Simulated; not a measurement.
InBi: the effect of functional

The system is InBi.

```xyz
4
Lattice="4.9589 0.0000 0.0000 0.0000 4.9589 0.0000 0.0000 0.0000 4.8396" Properties=species:S:1:pos:R:3 pbc="T T T"
Bi    2.4794    0.0000    2.9434
Bi    0.0000    2.4794    1.8962
In    2.4794    2.4794    0.0000
In    0.0000    0.0000    0.0000
```

Alike in all runs:

| Property | Result |
| --- | --- |
| Program | unnamed code |
| Task | band structure |
| Potentials or basis | all-electron LAPW, scalar-relativistic |
| Cutoff | 186 eV |
| Basis error allowed | 0.002 eV/atom |
| k mesh | 6 × 6 × 6 |
| Occupations | fermi-dirac, width 0.05 eV |
| Spin | no spin polarisation |

Task: One run gave: pressure -2.3 GPa; largest force 0.11 eV/Å. Which functional did it use?
A. r2SCAN
B. PBEsol
C. LDA

Result: C.

```csv
functional,pressure (GPa),largest force (eV/Å)
PBEsol,-0.8,0.02
LDA,-2.3,0.11
r2SCAN,0.9,0.25
```

Not every run made on this cell is shown here.

Wall times with 4 atoms in the input: LDA band structure, 41 s; PBEsol band structure, 42 s; r2SCAN band structure, 48 s. They ran on 2 threads of Arm Neoverse V1. Each time covers all that its run computed. The hosts were shared with other jobs. The program was a development build.
